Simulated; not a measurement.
**Field gradients of Bi12PbO20 from run to run**

Cell of run 1: a measured structure from the Crystallography Open Database (COD), ions relaxed with PBE at fixed cell.

```cif
data_Bi12PbO20
_symmetry_space_group_name_H-M 'I23'
_symmetry_Int_Tables_number 197
_cell_length_a 10.2920
_cell_length_b 10.2920
_cell_length_c 10.2920
_cell_angle_alpha 90.000
_cell_angle_beta 90.000
_cell_angle_gamma 90.000
loop_
_atom_site_label
_atom_site_type_symbol
_atom_site_symmetry_multiplicity
_atom_site_Wyckoff_symbol
_atom_site_fract_x
_atom_site_fract_y
_atom_site_fract_z
Bi Bi 24 f 0.1759 0.3212 0.0144
Pb Pb 2 a 0.0000 0.0000 0.0000
O14 O 8 c 0.1866 0.1866 0.1866
O18 O 24 f 0.1332 0.2469 0.4906
O30 O 8 c 0.3827 0.3827 0.3827
```

One atom of each set is listed; the run and its k-mesh use a cell of 33 atoms with edges of 8.91, 8.91, 8.91 Å.

All runs are DFT with the program (plane waves and PAW, scalar-relativistic unless spin–orbit coupling is named, Γ-centred meshes, Fermi–Dirac smearing where given) in this cell.

Run 1: PBE, atoms relaxed; 420 eV, 3×3×3 k-points, smearing 0.02 eV.
Run 2: r2SCAN, at the relaxed atoms; 500 eV, 3×3×3 k-points, smearing 0.02 eV.
Run 3: PBE with spin–orbit coupling, at the relaxed atoms; 420 eV, 3×3×3 k-points, smearing 0.02 eV.
Run 4: PBE, gradients read without the response of the cores, at the relaxed atoms; 420 eV, 3×3×3 k-points, smearing 0.02 eV.

```json
{"run": "1", "Bi V_zz (η)": "-50.1 (0.24)", "O14 V_zz (η)": "-6.34 (0.00)", "O18 V_zz (η)": "5.85 (0.86)", "O30 V_zz (η)": "10.27 (0.00)"}
{"run": "2", "Bi V_zz (η)": "-54.9 (0.21)", "O14 V_zz (η)": "-6.24 (0.00)", "O18 V_zz (η)": "6.05 (0.87)", "O30 V_zz (η)": "10.72 (0.00)"}
{"run": "3", "Bi V_zz (η)": "?", "O14 V_zz (η)": "?", "O18 V_zz (η)": "?", "O30 V_zz (η)": "?"}
{"run": "4", "Bi V_zz (η)": "-48.0 (0.22)", "O14 V_zz (η)": "-6.51 (0.00)", "O18 V_zz (η)": "6.01 (0.86)", "O30 V_zz (η)": "10.52 (0.00)"}
```

V_zz in 10²¹ V/m²; 4 of the 5 sets of like atoms are followed.

Task: Estimate the row of run 3.

Result: Bi: -51.0 (0.24); O14: -7.07 (0.00); O18: 6.56 (0.84); O30: 10.43 (0.00). It lies nearest to run 1, from whose tensors on these sites it differs by 1.02 at most (largest principal value of the difference, on Bi). Taken one at a time, the functional (r2SCAN with its higher cutoff) moves the tensors on these sites by up to 4.83 (largest principal value of the change, on Bi), the response of the cores by 2.07 (Bi), spin–orbit coupling by 1.02 (Bi).

The database positions were far from equilibrium, so the relaxed structure may not be the compound's real one. In run 2 the atoms aren't at the calculated equilibrium (largest force 0.46 eV/Å).

Timing: 4 timed runs behind this (inputs of 33 atoms) needed 96 s to 32 min of wall time each, on one thread of Arm Neoverse V1. Launch command: `dft run input.yaml --threads 1 --pin off --max-ram 3072MiB --backend cpu --events-out ev --progress --plain --runs-dir out`. The hosts were shared, so the times are rough. The program was a development build.
